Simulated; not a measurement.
The following input was run with an electronic-structure code.

```yaml
crystal:
  lattice:
    - [0.0, 3.3221187279, 3.3221187279]
    - [3.3221187279, 0.0, 3.3221187279]
    - [3.3221187279, 3.3221187279, 0.0]
  atoms:
    - { symbol: Sn, position: [0.0, 0.0, 0.0] }
    - { symbol: S, position: [0.75, 0.75, 0.75] }
basis:
  ecutwfc: 420
kpoints:
  mp_grid: { grid: [10, 10, 10] }
hamiltonian:
  xc: pbe
scf:
  occupations: { method: gaussian, width: 0.05 }
output:
  forces: true
  stress: true
  eigenvalues: true
  populations: true
```

Run as
```bash
dft run input.yaml --threads 1 --pin off --max-ram 1331MiB --backend cpu --events-out ev --progress --plain --runs-dir out
```

Method: DFT PBE, scalar-relativistic, plane waves, PAW.

Abridged output (final results; tables in files aren't shown):

```
SCF 1 converged in 8 iterations: F = -6926.607180 eV  dr2 = 8.89e-9
SCF converged after 8 iterations
Free energy (F): -6926.607180 eV
Harris-Foulkes:  -6926.607180 eV  (|F-HF|=7.57e-9)
Internal energy: -6926.607180 eV  (E = F + TS)
E sigma→0 (E₀):  -6926.607180 eV
Fermi energy:    4.398145 eV
--- Per-component energies (eV) ---
  E_band       = -182.622035
  E_kinetic    = 288.433467
  E_local      = -1469.949805  (includes V_loc(G=0)·N_el)
  E_nonlocal   = -4.528896
  E_hartree    = 768.877461
  E_xc         = -479.076766
  E_vxc        = -181.919554  (∫ρ·V_xc dr)
  E_paw        = -4731.739137  (= ΣΔE_a)
  E_vpaw       = -352.414404  (= ΣTr[D̂ρ^β])
  E_aug_tail   = 0.000001  (compensation charges beyond the density's cutoff)
  E_ewald      = -1298.623504
  E_smearing   =  0.000000  (= −TS)
--- Forces (eV/Å), atoms counted from 1 ---
  atom   1  Sn     0.00000000     0.00000000     0.00000000
  atom   2  S      0.00000000     0.00000000     0.00000000
--- Stress (GPa, compression-positive) ---
       -1.706048       0.000000       0.000000
        0.000000      -1.706048       0.000000
        0.000000       0.000000      -1.706048
  P = ⅓ Tr σ = -1.7060 GPa (-17.060 kbar)
--- Band table (eV; the first three rows and the last of 47) ---
  k-point 0: bands = ["-17.3740", "-17.3740", "-17.3740", "-17.3659", "-17.3659", "-8.3736", "-0.8099", "2.0917", "2.0917", "2.0917", "6.1231", "6.1231", "6.1231", "9.6740"]
  k-point 1: bands = ["-17.3743", "-17.3737", "-17.3737", "-17.3658", "-17.3658", "-8.3339", "-1.0244", "2.0413", "2.0413", "2.2041", "6.0689", "6.2140", "6.2140", "10.0636"]
  k-point 2: bands = ["-17.3749", "-17.3730", "-17.3730", "-17.3657", "-17.3657", "-8.2252", "-1.5135", "1.9188", "1.9188", "2.3671", "6.1414", "6.4273", "6.4273", "10.8058"]
  k-point 46: bands = ["-17.3786", "-17.3701", "-17.3677", "-17.3665", "-17.3643", "-7.7217", "-2.8107", "0.7811", "0.8465", "4.1984", "5.7785", "6.9519", "8.4511", "9.6985"]
--- Löwdin populations: 2 sites ---
  site symbol q [e]
     0     Sn     13.4911
     1      S      6.4549
  spilling = 0.002700 (of n_electrons = 20.000000)
```

Self-consistency was reached.

The PBE single point behind this (2 atoms in its input) took 25 s on one thread (processor not recorded). The program was a development build.
